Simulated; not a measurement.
# Zr2CN (R-3m): further runs, part 2 of 2

The steps go on from the part before.

### Step 4. Single point, LDA, 12.09 Å³/atom (volume scaled by 0.96)

input.yaml

```yaml
crystal:
  lattice:
    - [1.6227505754, 0.9368954815, 5.3000064396]
    - [-1.6227505754, 0.9368954815, 5.3000064396]
    - [0.0, -1.873790963, 5.3000064396]
  atoms:
    - { symbol: Zr, position: [0.25093274, 0.25093274, 0.25093274] }
    - { symbol: Zr, position: [0.74906726, 0.74906726, 0.74906726] }
    - { symbol: "N", position: [0.5, 0.5, 0.5] }
    - { symbol: C, position: [0.0, 0.0, 0.0] }
hamiltonian:
  xc: lda
  pseudopotentials: { kind: paw }
kpoints:
  mp_grid: { grid: [9, 9, 9] }
scf:
  occupations: { method: fermi_dirac, width: 0.05 }
output:
  forces: true
  stress: true
  eigenvalues: true
```

Command:

```bash
dft run input.yaml --threads 2 --pin off --max-ram 5632MiB --backend cpu --events-out ev --progress --plain --runs-dir out
```

Wall time 3 s (2 threads of Arm Neoverse V1, shared host); peak memory 0.36 GiB.

Results (log left out):

* Free energy: -8777.8126 eV
* Pressure: -0.4 GPa
* Largest force: 0.224 eV/Å
* Band gap on the k mesh: none (metal or under the smearing width)

Caveat: the pressure holds a Pulay correction of +0.4 GPa for the finite cutoff; the PAW data sets come from PBE, with cores solved anew for the run's functional, which leaves a small shift of forces and pressure.

### Step 5. Single point, LDA, 12.34 Å³/atom (volume scaled by 0.98)

Edit input.yaml of step 4 so:

```diff
@@ -2,5 +2,5 @@
   lattice:
-    - [1.6227505754, 0.9368954815, 5.3000064396]
-    - [-1.6227505754, 0.9368954815, 5.3000064396]
-    - [0.0, -1.873790963, 5.3000064396]
+    - [1.6339423123, 0.9433570338, 5.3365593632]
+    - [-1.6339423123, 0.9433570338, 5.3365593632]
+    - [0.0, -1.8867140677, 5.3365593632]
   atoms:
@@ -21 +21,5 @@
   eigenvalues: true
+  write_density: true
+  write_potential: true
+  elf: true
+  volumetric_format: npy
```

Command:

```bash
dft run input.yaml --threads 2 --pin off --max-ram 5632MiB --backend cpu --events-out ev --progress --plain --runs-dir out
```

Wall time 4.1 s (2 threads of Arm Neoverse V1, shared host); peak memory 0.37 GiB.

It converged, with:

| Item | Value |
| --- | --- |
| Free energy | -8777.7931 eV |
| Pressure | -5.7 GPa |
| Largest force | 0.163 eV/Å |
| Band gap on the k mesh | none (metal or under the smearing width) |

Caveat: the pressure holds a Pulay correction of +0.4 GPa for the finite cutoff; the PAW data sets come from PBE, with cores solved anew for the run's functional, which leaves a small shift of forces and pressure.

### Step 6. Single point, LDA, 12.59 Å³/atom

Edit input.yaml of step 5 so:

```diff
@@ -2,5 +2,5 @@
   lattice:
-    - [1.6339423123, 0.9433570338, 5.3365593632]
-    - [-1.6339423123, 0.9433570338, 5.3365593632]
-    - [0.0, -1.8867140677, 5.3365593632]
+    - [1.644982798, 0.9497312612, 5.3726182906]
+    - [-1.644982798, 0.9497312612, 5.3726182906]
+    - [0.0, -1.8994625224, 5.3726182906]
   atoms:
```

Potentials or basis: built-in PAW.

Command:

```bash
dft run input.yaml --threads 2 --pin off --max-ram 5632MiB --backend cpu --events-out ev --progress --plain --runs-dir out
```

It took 4.1 s on 2 threads of Arm Neoverse V1, shared host; peak memory 0.37 GiB.

Results (log left out):

```
Free energy            : -8777.7427 eV
Pressure               : -10.3 GPa
Largest force          : 0.106 eV/Å
Band gap on the k mesh : none (metal or under the smearing width)
```

Caveat: the pressure holds a Pulay correction of +0.4 GPa for the finite cutoff; the PAW data sets come from PBE, with cores solved anew for the run's functional, which leaves a small shift of forces and pressure.

### Step 7. Single point, LDA, 12.84 Å³/atom (volume scaled by 1.02)

Edit input.yaml of step 6 so:

```diff
@@ -2,5 +2,5 @@
   lattice:
-    - [1.644982798, 0.9497312612, 5.3726182906]
-    - [-1.644982798, 0.9497312612, 5.3726182906]
-    - [0.0, -1.8994625224, 5.3726182906]
+    - [1.6558770413, 0.9560210555, 5.4081995811]
+    - [-1.6558770413, 0.9560210555, 5.4081995811]
+    - [0.0, -1.912042111, 5.4081995811]
   atoms:
@@ -21,5 +21 @@
   eigenvalues: true
-  write_density: true
-  write_potential: true
-  elf: true
-  volumetric_format: npy
```

Command:

```bash
dft run input.yaml --threads 2 --pin off --max-ram 5632MiB --backend cpu --events-out ev --progress --plain --runs-dir out
```

Wall time 3 s (2 threads of Arm Neoverse V1, shared host); peak memory 0.37 GiB.

Results (log left out):

- Free energy: -8777.6642 eV
- Pressure: -14.5 GPa
- Largest force: 0.052 eV/Å
- Band gap on the k mesh: none (metal or under the smearing width)

Caveat: the pressure holds a Pulay correction of +0.4 GPa for the finite cutoff; the PAW data sets come from PBE, with cores solved anew for the run's functional, which leaves a small shift of forces and pressure.

### Step 8. Single point, LDA, 13.09 Å³/atom (volume scaled by 1.04)

Edit input.yaml of step 7 so:

```diff
@@ -2,5 +2,5 @@
   lattice:
-    - [1.6558770413, 0.9560210555, 5.4081995811]
-    - [-1.6558770413, 0.9560210555, 5.4081995811]
-    - [0.0, -1.912042111, 5.4081995811]
+    - [1.6666297909, 0.9622291584, 5.4433187443]
+    - [-1.6666297909, 0.9622291584, 5.4433187443]
+    - [0.0, -1.9244583168, 5.4433187443]
   atoms:
@@ -21 +21,5 @@
   eigenvalues: true
+  write_density: true
+  write_potential: true
+  elf: true
+  volumetric_format: npy
```

Command:

```bash
dft run input.yaml --threads 2 --pin off --max-ram 5632MiB --backend cpu --events-out ev --progress --plain --runs-dir out
```

Wall time 4.6 s (2 threads of Arm Neoverse V1, shared host); peak memory 0.37 GiB.

The run converged. Its results:

```yaml
Free_energy: -8777.5608 eV
Pressure: -18.3 GPa
Band_gap_on_the_k_mesh: none (metal or under the smearing width)
```

Caveat: the pressure holds a Pulay correction of +0.4 GPa for the finite cutoff; the PAW data sets come from PBE, with cores solved anew for the run's functional, which leaves a small shift of forces and pressure.

### Step 9. Single point, LDA, 13.35 Å³/atom (volume scaled by 1.06)

Edit input.yaml of step 8 so:

```diff
@@ -2,5 +2,5 @@
   lattice:
-    - [1.6666297909, 0.9622291584, 5.4433187443]
-    - [-1.6666297909, 0.9622291584, 5.4433187443]
-    - [0.0, -1.9244583168, 5.4433187443]
+    - [1.6772455535, 0.9683581718, 5.4779904991]
+    - [-1.6772455535, 0.9683581718, 5.4779904991]
+    - [0.0, -1.9367163435, 5.4779904991]
   atoms:
@@ -21,5 +21 @@
   eigenvalues: true
-  write_density: true
-  write_potential: true
-  elf: true
-  volumetric_format: npy
```

Potentials or basis: built-in PAW.

Command:

```bash
dft run input.yaml --threads 2 --pin off --max-ram 5632MiB --backend cpu --events-out ev --progress --plain --runs-dir out
```

It took 3.4 s on 2 threads of Arm Neoverse V1, shared host; peak memory 0.37 GiB.

The run converged. Its results:

```
Free energy            : -8777.4349 eV
Pressure               : -21.7 GPa
Largest force          : 0.046 eV/Å
Band gap on the k mesh : none (metal or under the smearing width)
```

Caveat: the pressure holds a Pulay correction of +0.4 GPa for the finite cutoff; the PAW data sets come from PBE, with cores solved anew for the run's functional, which leaves a small shift of forces and pressure.

### Step 10. Equation of state, LDA

Potentials or basis: built-in PAW.

No new run: the results of the series are fitted here.

Results:

```
Equilibrium volume                        : 12.07 Å³/atom
Bulk modulus at fixed shape and positions : 266 GPa
Pressure derivative of the bulk modulus   : 4.2
```

Energy against volume, from the lowest point:
```
volume (Å³/atom)  energy (meV/atom)
          11.835               3.82
          12.087               0.00
          12.339               4.88
          12.590              17.48
          12.842              37.09
          13.094              62.96
          13.346              94.43
```

Caveat: the cell was scaled at fixed shape and fractional positions, which overstates the stiffness of a crystal with free parameters, most of all of layers and chains.

### Step 11. Band structure, r2SCAN

input.yaml

```yaml
crystal:
  lattice:
    - [1.644982798, 0.9497312612, 5.3726182906]
    - [-1.644982798, 0.9497312612, 5.3726182906]
    - [0.0, -1.8994625224, 5.3726182906]
  atoms:
    - { symbol: Zr, position: [0.25093274, 0.25093274, 0.25093274] }
    - { symbol: Zr, position: [0.74906726, 0.74906726, 0.74906726] }
    - { symbol: "N", position: [0.5, 0.5, 0.5] }
    - { symbol: C, position: [0.0, 0.0, 0.0] }
hamiltonian:
  xc: r2scan
  pseudopotentials: { kind: paw }
kpoints:
  mp_grid: { grid: [9, 9, 9] }
  band_path:
    path:
      - [[0.0, 0.0, 0.0], [0.5, 0.0, 0.0], [0.5, 0.1874990153, -0.1874990153]]
      - [[0.8125009847, 0.5, 0.1874990153], [0.5, 0.5, 0.5], [0.0, 0.0, 0.0], [0.3437495077, 0.0, -0.3437495077]]
      - [[0.6562504923, 0.3437495077, 0.0], [0.5, 0.5, 0.0], [0.6562504923, 0.6562504923, 0.1874990153], [0.5, 0.5, 0.5]]
      - [[0.5, 0.0, 0.0], [0.8125009847, 0.3437495077, 0.3437495077]]
    npoints: 14
scf:
  occupations: { method: fermi_dirac, width: 0.05 }
  n_extra_bands: 10
output:
  forces: true
  stress: true
  eigenvalues: true
  fatbands: false
```

Command:

```bash
dft run input.yaml --threads 2 --pin off --max-ram 5632MiB --backend cpu --events-out ev --progress --plain --runs-dir out
```

It took 15 s on 2 threads of Arm Neoverse V1, shared host; peak memory 0.51 GiB.

The run converged. Its results:

```yaml
Free_energy: -9032.6492 eV
Pressure: -0.2 GPa
Largest_force: 0.013 eV/Å
Band_gap_on_the_k_mesh: none (metal or under the smearing width)
```

Forces in eV/Å, atoms in the order of the input:
```
Zr   0.000  0.000  0.013
Zr   0.000  0.000 -0.013
N    0.000  0.000  0.000
C    0.000  0.000  0.000
```

Stress tensor (GPa, compression positive):
```
-0.41  0.00  0.00
 0.00 -0.41  0.00
 0.00  0.00  0.14
```

Levels at the corners of the path, in eV from the Fermi level:
| point | band 12 | band 13 | band 14 | band 15 | band 16 | band 17 | band 18 | band 19 | band 20 | band 21 |
| --- | --- | --- | --- | --- | --- | --- | --- | --- | --- | --- |
| Γ | -4.94 | -4.94 | -1.33 | -1.11 | -1.11 | 0.23 | 0.23 | 0.23 | 2.05 | 2.05 |
| L | -4.77 | -4.67 | -4.38 | -3.57 | -2.83 | -0.02 | 0.77 | 4.10 | 4.25 | 4.26 |
| B1 | -5.46 | -4.65 | -3.83 | -3.78 | -3.28 | 1.07 | 1.52 | 3.28 | 3.49 | 4.35 |
| B | -5.46 | -4.65 | -3.83 | -3.78 | -3.28 | 1.07 | 1.52 | 3.28 | 3.49 | 4.35 |
| Z | -4.36 | -4.30 | -4.30 | -2.88 | -2.88 | 1.31 | 1.58 | 1.58 | 1.70 | 1.87 |
| Γ | -4.94 | -4.94 | -1.33 | -1.11 | -1.11 | 0.23 | 0.23 | 0.23 | 2.05 | 2.05 |
| X | -5.44 | -4.65 | -3.87 | -3.73 | -3.30 | 1.09 | 2.18 | 2.47 | 3.78 | 4.02 |
| Q | -5.44 | -4.65 | -3.87 | -3.73 | -3.30 | 1.09 | 2.18 | 2.47 | 3.78 | 4.02 |
| F | -5.06 | -4.97 | -3.49 | -2.78 | -1.91 | -1.75 | 3.73 | 3.73 | 3.75 | 4.30 |
| P1 | -4.99 | -4.88 | -3.71 | -2.94 | -1.92 | -1.69 | 3.13 | 3.71 | 3.91 | 4.07 |
| Z | -4.36 | -4.30 | -4.30 | -2.88 | -2.88 | 1.31 | 1.58 | 1.58 | 1.70 | 1.87 |
| L | -4.77 | -4.67 | -4.38 | -3.57 | -2.83 | -0.02 | 0.77 | 4.10 | 4.25 | 4.26 |
| P | -4.99 | -4.88 | -3.71 | -2.94 | -1.92 | -1.69 | 3.13 | 3.71 | 3.91 | 4.07 |

Caveat: the PAW data sets come from PBE, with cores solved anew for the run's functional, which leaves a small shift of forces and pressure.

### Step 12. The runs side by side

| task | level | cutoff (eV) | points for each segment of the path | gap on the mesh (eV) | pressure (GPa) | largest force (eV/Å) |
| --- | --- | --- | --- | --- | --- | --- |
| band structure | LDA | 420 | 14 | none | -10.3 | 0.11 |
| equation of state | LDA | 420 | - | - | - | - |
| band structure | r2SCAN | 500 | 14 | none | -0.2 | 0.01 |

Alike in all rows: potentials or basis built-in PAW; no spin polarisation; cell as given; k mesh 9 × 9 × 9; smearing fermi-dirac 0.05 eV.

Caveats: the PAW data sets come from PBE, with cores solved anew for the run's functional, which leaves a small shift of forces and pressure (some runs); the cell was scaled at fixed shape and fractional positions, which overstates the stiffness of a crystal with free parameters, most of all of layers and chains (some runs).

Absolute energies hang on the potentials; compare differences alone.
